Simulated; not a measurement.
All numbers below come from DFT PBE, scalar-relativistic, plane waves, PAW. All cells share a 420 eV cutoff and Γ-centred k meshes spaced about 0.3 Å⁻¹ or finer (0.25 for metals, 2π included). Collinear spin where magnetic atoms keep a moment.

Temperature and zero-point effects are left out.

Two forms of YbPO4 were relaxed alike.

A. (ferromagnetic moments up to 0.8 μB)

Space group I-42m (No. 121). a = 4.912 Å, b = 4.912 Å, c = 6.048 Å, α = 90.00°, β = 90.00°, γ = 90.00°
| atom | site | symmetry | x | y | z |
| --- | --- | --- | --- | --- | --- |
| Yb | 2a | -42m | 0.0000 | 0.0000 | 0.0000 |
| P | 2b | -42m | 0.0000 | 0.0000 | 0.5000 |
| O | 8i | ..m | 0.8189 | 0.1811 | 0.3499 |

B. (ferromagnetic moments up to 0.8 μB)

Space group I4_1/amd:1 (No. 141). a = 6.935 Å, b = 6.935 Å, c = 6.047 Å, α = 90.00°, β = 90.00°, γ = 90.00°
```tsv
atom	site	symmetry	x	y	z
Yb	4b	-4m2	0.5000	0.0000	0.2500
P	4a	-4m2	0.0000	0.0000	0.0000
O	16h	.m.	0.5000	0.1750	0.9108
```

**Question.** Which is lower in energy, and by how much?

**Answer.** B is lower, by 80 meV/atom. A has space group I-42m (No. 121), 12.2 Å³/atom and no gap on its mesh; B has the zircon type, space group I4_1/amd (No. 141), 12.1 Å³/atom and no gap. Counting O atoms around P and Yb (those within 1.25 times the shortest such distance or 1.15 times the sum of covalent radii), A and B both have Yb 8, P 4. Both come from trial cells of a structure search. B has the structure into which a cell as deposited in COD relaxes.

No Hubbard U is applied to the open shell of Yb. Another magnetic order may lie lower. In such compounds a missing gap is often an artefact of a semilocal functional without U, since the open shell pins the Fermi level. Cells relaxed within their symmetry can be saddle points.

Time and hardware: 3 of the runs behind this (PBE cell relaxation; inputs of 6 to 12 atoms) took 2.7 to 6 min of wall time each, on one thread of Intel Xeon 6975P-C (Granite Rapids). Launch command: `dft run input.yaml --threads 1 --pin off --max-ram 2560MiB --backend cpu --events-out ev --progress --plain --runs-dir out`. The hosts were shared with other jobs. The program was a development build.
